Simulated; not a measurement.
HfMg3:

```xyz
4
Lattice="3.0257 0.0000 0.0000 0.0000 5.0893 0.0000 0.0000 0.0000 5.7935" Properties=species:S:1:pos:R:3 pbc="T T T"
Hf    1.5129    0.0000    0.9263
Mg    1.5129    2.5447    4.9197
Mg    0.0000    2.5447    1.9284
Mg    0.0000    0.0000    3.8126
```

The cell comes from a database or a generator and needn't be the stable form of this composition.

Base run:

- Program: an electronic-structure code
- Functional: LDA
- Potentials or basis: built-in PAW
- Cutoff: 420 eV (not typed: the program's choice for these potentials)
- k mesh: 9 × 5 × 5
- Occupations: gaussian, width 0.02 eV
- Spin: no spin polarisation

Its results: band gap on the k mesh none (metal or under the smearing width); pressure -3.5 GPa; largest force 0.118 eV/Å.

The run is repeated on the same cell with these changes: functional from LDA to PBEsol; occupations from gaussian, width 0.02 eV to gaussian, width 0.1 eV. What comes out?

Band gap on the k mesh none (metal or under the smearing width); pressure -1.3 GPa; largest force 0.083 eV/Å.

Caveats: the PAW data sets come from PBE, with cores solved anew for the run's functional, which leaves a small shift of forces and pressure.

Wall-clock times with 4 atoms in the input: PBEsol single point, 4.7 s; LDA single point, 6.3 s. They ran on 2 threads of Arm Neoverse V2. The times give a sense of scale, and aren't a controlled comparison. The hosts were shared, and the program was a development build.
